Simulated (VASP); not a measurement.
A run of VASP 6.6.1 is set up as follows.

File INCAR:

```
SYSTEM = ZrS
PREC = Accurate
ENCUT = 520
EDIFF = 1E-7
ISMEAR = -1
SIGMA = 0.05
LREAL = .FALSE.
LASPH = .TRUE.
NELM = 60
ALGO = Normal
ISIF = 2
LWAVE = .FALSE.
LCHARG = .FALSE.
GGA = PE
NBANDS = 26
```

KPOINTS

```
Automatic mesh
0
G
  8 8 4
  0 0 0
```

File POSCAR:

```
ZrS
1.0
    3.5500000000      0.0000000000      0.0000000000
    0.0000000000      3.5500000000      0.0000000000
    0.0000000000      0.0000000000      6.3100000000
Zr S
2 2
Direct
    0.4983140000      0.0005500000      0.8126960000
   -0.0000530000      0.4909850000      0.1800910000
    0.5002100000      0.0052490000      0.3132810000
    0.0003170000      0.5014410000      0.6916350000
```

Potentials or basis: VASP PAW PBE potentials, release 64 (Zr_sv, S).

Command:

```bash
$ cat potpaw_PBE.64/Zr_sv/POTCAR potpaw_PBE.64/S/POTCAR > POTCAR
$ mpirun -np 1 vasp_std > vasp.out
```

Problem. Estimate the band gap on the k mesh.

Solution. None (metal or under the smearing width).

Problem. What does it give for the pressure?

Solution. -6.5 GPa.

Problem. What does it give for the largest force?

Solution. 0.446 eV/Å.

Forces in eV/Å, atoms in the order of the input:
```
Zr   0.048  0.030  0.338
Zr   0.006  0.301 -0.329
S   -0.009 -0.302 -0.038
S   -0.046 -0.029  0.029
```

Time and hardware: the PBE single point behind this (4 atoms in its input) took 3.4 min of wall time on one MPI rank of Intel Xeon Platinum 8488C (Sapphire Rapids). The host was shared, so the time is rough.
